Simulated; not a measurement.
This script for relaxations under a series of pressures of SnO, space group P4/nmm with the DFT code, driven from Python holds a mistake.

`compress_sno.py`:
```python
"""Volume and enthalpy of SnO against pressure."""

import warnings

import dft as az
import numpy as np

def edges_and_angles(cell):
    cell = np.asarray(cell)
    a, b, c = np.linalg.norm(cell, axis=1)
    cosines = cell[1] @ cell[2] / (b * c), cell[0] @ cell[2] / (a * c), cell[0] @ cell[1] / (a * b)
    return (a, b, c, *np.degrees(np.arccos(cosines)))


def main() -> None:
    warnings.simplefilter("ignore", az.DeckWarning)

    vectors = np.array([
        [3.7986, 0.0, 0.0],
        [0.0, 3.7986, 0.0],
        [0.0, 0.0, 4.8408],
    ])
    xtal = (
        az.Lattice.of(vectors)
        .atom("Sn", [0.5, 0.0, 0.2369])
        .atom("Sn", [0.0, 0.5, 0.7631])
        .atom("O", [0.0, 0.0, 0.0])
        .atom("O", [0.5, 0.5, 0.0])
    )

    base = (
        xtal.calculation()
        .kpoints(6, 6, 4, center="gamma")
        .occupations(az.OccupationsMethod.FIXED)
        .functional("PBE")
    )

    # H = F + PV, with 1 GPa A^3 = 1/160.21766 eV
    rows = []
    for pressure in [0, 10, 20, 30, 40]:
        done = base.relax(cell=True, pressure=pressure, force_tolerance=0.005).run()
        cell = done.lattice.cell_ang
        n_atoms = len(done.lattice.sites)
        volume = abs(np.linalg.det(cell)) / n_atoms
        enthalpy = done.report["free_energy_ev"] / n_atoms + pressure * volume / 160.21766
        rows.append((pressure, volume, enthalpy, *edges_and_angles(cell)))
        print(f"{pressure} GPa done: {volume:.4f} A^3/atom")

    print(" P (GPa)  V (A^3/atom)  H (eV/atom)     a       b       c")
    for row in rows:
        print("{:8.1f} {:12.4f} {:14.5f} {:7.4f} {:7.4f} {:7.4f}".format(*row[:6]))
    p, v = np.array([row[0] for row in rows], float), np.array([row[1] for row in rows])
    print("mean bulk modulus between rows (GPa):", np.round(-np.diff(p) / np.diff(np.log(v)), 1))


if __name__ == "__main__":
    main()
```

Output of `python compress_sno.py`:
```text
0 GPa done: 18.9545 A^3/atom
RunWarning: iter 1: σ=0 fill of 20 bands saw a band overlap (occupied 11.9883 eV > unoccupied 10.7863 eV) — on an unconverged iterate often a transient of an unconverged empty band; one that stands at the close is told there (band_overlap_at_count); if the run fails to converge, the spectrum is likely genuinely [...]
RunWarning: the bands overlap at the fill by count (20 filled at each k-point of a channel): the highest filled level, 11.890657 eV at k-index 0, stands 0.6740 eV over the lowest empty one, 11.216673 eV at k-index 27, so that a fill of the lowest levels lies lower and no gap is reported. A metal, or a carrier in a [...]
10 GPa done: 15.4287 A^3/atom
20 GPa done: 14.0743 A^3/atom
30 GPa done: 13.2016 A^3/atom
40 GPa done: 12.5618 A^3/atom
 P (GPa)  V (A^3/atom)  H (eV/atom)     a       b       c
     0.0      18.9545    -3295.85135  3.8685  3.8685  5.0663
    10.0      15.4287    -3294.80686  3.7634  3.7634  4.3573
    20.0      14.0743    -3293.89006  3.6977  3.6977  4.1175
    30.0      13.2016    -3293.04051  3.6481  3.6481  3.9679
    40.0      12.5618    -3292.23733  3.6079  3.6079  3.8601
mean bulk modulus between rows (GPa): [ 48.6 108.8 156.2 201.3]
```
(Warnings from the package without file and line, shortened, repeats left out.)

The script ran to its end, but the result can't be trusted. Why?

The fault: fixed occupations, though the bands overlap at this level of theory. The change:

```diff
--- before
+++ after
@@ -33,3 +33,3 @@
         .kpoints(6, 6, 4, center="gamma")
-        .occupations(az.OccupationsMethod.FIXED)
+        .occupations("fermi_dirac", width=0.05)
         .functional("PBE")
```

With that change:

```console
$ python compress_sno.py
0 GPa done: 18.9570 A^3/atom
10 GPa done: 15.3611 A^3/atom
20 GPa done: 13.9906 A^3/atom
30 GPa done: 13.1240 A^3/atom
40 GPa done: 12.5065 A^3/atom
 P (GPa)  V (A^3/atom)  H (eV/atom)     a       b       c
     0.0      18.9570    -3295.85135  3.8684  3.8684  5.0673
    10.0      15.3611    -3294.81196  3.7517  3.7517  4.3655
    20.0      13.9906    -3293.89923  3.6731  3.6731  4.1480
    30.0      13.1240    -3293.05493  3.6093  3.6093  4.0299
    40.0      12.5065    -3292.25587  3.5635  3.5635  3.9395
mean bulk modulus between rows (GPa): [ 47.5 107.  156.4 207.5]
```

Notes:
- Absolute energies stand on the zero of these potentials, so only differences at equal settings mean something.
- At a fixed pressure a relaxation lowers the enthalpy F + PV, while F alone can rise.
- The structure is a deposited one; some such entries were measured under pressure or heat, so a shift against it needn't be the functional's error alone.
- Symmetry holds the cell in this phase, whether or not it is the stable one at each pressure.
- Finished in 120 s on 1 thread of Arm Neoverse V2 (shared host), peak memory 0.44 GiB.
